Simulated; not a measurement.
KCeS2, 4 atoms in the cell. It takes space group R-3m (No. 166, trigonal). Conventional cell: a = 4.236 Å, b = 4.236 Å, c = 21.975 Å, α = 90.00°, β = 90.00°, γ = 120.00°. Ce (site symmetry -3m) has 6 S at 2.88 Å as nearest neighbours. K (site symmetry -3m) is surrounded by 6 S at 3.25 Å. S (site symmetry 3m) is surrounded by 3 Ce at 2.88 Å and 3 K at 3.25 Å. The cell is a database's computed one.

* Program: an electronic-structure code
* Task: band structure
* Functional: PBEsol
* Potentials or basis: built-in PAW
* Cutoff: 420 eV (not typed: the program's choice for these potentials)
* k mesh: 7 × 7 × 7
* Occupations: fermi-dirac, width 0.05 eV
* Spin: collinear spin, ferromagnetic start
* Starting moments: [1.0, 0.0, 0.0, 0.0] μB
* Path: [["G", "L", "B1"], ["B", "Z", "G", "X"], ["Q", "F", "P1", "Z"], ["L", "P"]]
* Points for each segment of the path: 14

Potentials or basis: built-in PAW.

Command:

```console
$ dft run input.yaml --threads 2 --pin off --max-ram 5632MiB --backend cpu --events-out ev --progress --plain --runs-dir out
```

Hardware: 2 threads of AMD EPYC 7R43 64-Core Processor (Zen 3) (shared host).

How long does it take, and how much memory?

Run time: 21 s on 2 threads of AMD EPYC 7R43 64-Core Processor (Zen 3) (shared host), peak memory 0.67 GiB. Counts: scf iterations 14, plane waves 2209, k points 44, bands 27.
